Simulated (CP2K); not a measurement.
Runs of CP2K 2026.2 on Al. It takes space group Fm-3m (No. 225, cubic). Conventional cell: a = 4.050 Å, b = 4.050 Å, c = 4.050 Å, α = 90.00°, β = 90.00°, γ = 90.00°. Al (site symmetry m-3m) is surrounded by 12 Al at 2.86 Å. 

```tsv
level	potentials or basis	cell	k mesh	NGRIDS	basis sets	D3 from the s-dftd3 library (D3_REFERENCE_CODE)	force threshold (eV/A)	target pressure (GPa)	gap on the mesh (eV)	pressure (GPa)	relaxed volume (Å³/atom)
revPBE+D3(BJ)	POTENTIAL_UZH Al GTH-PBE-q3; TZVP-MOLOPT-PBE-GTH basis	relaxed	11 × 11 × 11	4	Al TZVP-MOLOPT-PBE-GTH-q3	yes	0.02 eV/Å	0 GPa	none	0.0	(a)
RPBE+D4	POTENTIAL_UZH Al GTH-PBE-q3; TZVP-MOLOPT-PBE-GTH basis	relaxed	11 × 11 × 11	5	Al TZVP-MOLOPT-PBE-GTH-q3	-	0.03 eV/Å	0 GPa	none	0.0	15.23
PBEsol	POTENTIAL_UZH Al GTH-PBE-q3; DZVP-MOLOPT-PBE-GTH basis	relaxed	9 × 9 × 9	4	Al DZVP-MOLOPT-PBE-GTH-q3	-	0.03 eV/Å	0 GPa	none	0.0	16.49
PBEsol	POTENTIAL_UZH Al GTH-PBE-q3; DZVP-MOLOPT-PBE-GTH basis	relaxed to 5 GPa	9 × 9 × 9	4	Al DZVP-MOLOPT-PBE-GTH-q3	-	0.03 eV/Å	5 GPa	none	5.0	-
```

Alike in all rows: task relaxation of cell and atoms; no spin polarisation; smearing fermi-dirac 0.05 eV.

**Question.** Fill in the values left out.

**Answer.** (a) 15.15.

Caveats: the potentials were made for another functional, which shifts forces and pressure; the basis of atomic orbitals isn't converged, which shifts pressures, moduli and gaps; the run breaks the cell's symmetry a little; pairwise dispersion overbinds metals, which lowers pressure and volume (some runs).

A gap of «none» marks a metal or a gap under the smearing width.

Wall-clock times: PBEsol cell relaxation (2 runs), 97 s to 2.1 min each on one thread of Intel Xeon Platinum 8488C (Sapphire Rapids); revPBE+D3(BJ) cell relaxation, 2.9 min on one thread of Arm Neoverse V2; RPBE+D4 cell relaxation, 3 min on one thread of Arm Neoverse V2. Launch command: `OMP_NUM_THREADS=1 cp2k.psmp -i al_vcrelax.inp -o al_vcrelax.out`. Each time covers all that its run computed. The hosts were shared with other jobs, which can slow a run.
